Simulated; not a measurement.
Runs of the program on MgO. Symmetry: Fm-3m, No. 225, cubic system. The conventional cell has a = 4.194 Å, b = 4.194 Å, c = 4.194 Å, α = 90.00°, β = 90.00°, γ = 90.00°. Mg (site symmetry m-3m) is surrounded by 6 O at 2.10 Å. O (site symmetry m-3m) is surrounded by 6 Mg at 2.10 Å. The cell is a database's computed one.

| task | level | potentials or basis | cell | k mesh | cutoff (eV) | smearing | basis error allowed | gap on the mesh (eV) | pressure (GPa) | relaxed volume (Å³/atom) |
| --- | --- | --- | --- | --- | --- | --- | --- | --- | --- | --- |
| single point | RPBE+D4 | all-electron LAPW, scalar-relativistic | as given | 11 × 11 × 11 | 317 | gaussian 0.1 eV | 0.001 eV/atom | 4.97 | 4.2 | - |
| relaxation of cell and atoms | PBE+D4 | all-electron LAPW, scalar-relativistic | relaxed | 11 × 11 × 11 | - | fermi-dirac 0.05 eV | 0.001 eV/atom | 4.64 | 0.0 | (b) |
| single point | PBE | all-electron LAPW, scalar-relativistic | as given | 11 × 11 × 11 | 316 | fermi-dirac 0.05 eV | 0.001 eV/atom | 4.86 | 7.0 | - |
| relaxation of cell and atoms | PBE+D3(BJ) | all-electron LAPW, scalar-relativistic | relaxed | 11 × 11 × 11 | - | fermi-dirac 0.05 eV | 0.001 eV/atom | 4.76 | 0.0 | 9.32 |
| single point | RPBE | all-electron LAPW, scalar-relativistic | as given | 11 × 11 × 11 | 317 | gaussian 0.05 eV | 0.001 eV/atom | 4.97 | 11.9 | - |
| phonons | PBEsol | all-electron LAPW, scalar-relativistic | as given | 8 × 8 × 8 | 338 | fermi-dirac 0.05 eV | 0.001 eV/atom | 4.76 | - | - |
| relaxation of cell and atoms | revPBE+D3(BJ) | all-electron LAPW, scalar-relativistic | relaxed | 11 × 11 × 11 | - | fermi-dirac 0.05 eV | 0.001 eV/atom | 4.93 | 0.0 | (a) |
| relaxation of cell and atoms | r2SCAN | all-electron LAPW, scalar-relativistic | relaxed | 11 × 11 × 11 | - | fermi-dirac 0.05 eV | 0.001 eV/atom | 5.69 | 0.0 | 9.29 |
| band structure | PBEsol | all-electron PAW datasets made for the crystal | as given | 11 × 11 × 11 | 360 | fermi-dirac 0.05 eV | - | 4.76 | 2.4 | - |
| relaxation of cell and atoms | PBE | all-electron LAPW, scalar-relativistic | relaxed | 11 × 11 × 11 | - | fermi-dirac 0.05 eV | 0.001 eV/atom | 4.45 | 0.0 | 9.63 |
| single point | PBE | all-electron LAPW, scalar-relativistic | as given | 7 × 7 × 7 | 265 | fermi-dirac 0.06 eV | 0.004 eV/atom | 4.86 | 7.0 | - |
| Born charges and dielectric tensor | PBE | all-electron PAW datasets made for the crystal | as given | 11 × 11 × 11 | 400 | fixed | - | 4.86 | - | - |

Alike in all rows: no spin polarisation.

Task: Fill in the values left out.

Result: (a) 9.24; (b) 9.44.

Caveats: an odd mesh through Γ misses points on the zone boundary, where band edges often lie (some runs); the program warned that the printed levels may be off, so bands, gaps and densities of states are rough (some runs).

Not every run made on this cell is shown here.

Cost: 12 timed runs behind this took 1.9 to 57 s of wall time each (median 11 s), on one thread of various AMD EPYC, Arm Neoverse and Intel Xeon processors. For example: PBE single point (2 runs), 1.9 to 5.1 s each; RPBE+D4 single point, 6.1 s; revPBE+D3(BJ) cell relaxation, 9.4 s; PBE+D3(BJ) cell relaxation, 12 s; PBE+D4 cell relaxation, 18 s; r2SCAN cell relaxation, 24 s. Launch command: `dft run input.yaml --threads 1 --pin off --max-ram 3072MiB --backend cpu --events-out ev --progress --plain --runs-dir out`. Each time covers all that its run computed. The hosts were shared, so the times are rough. The program was a development build.
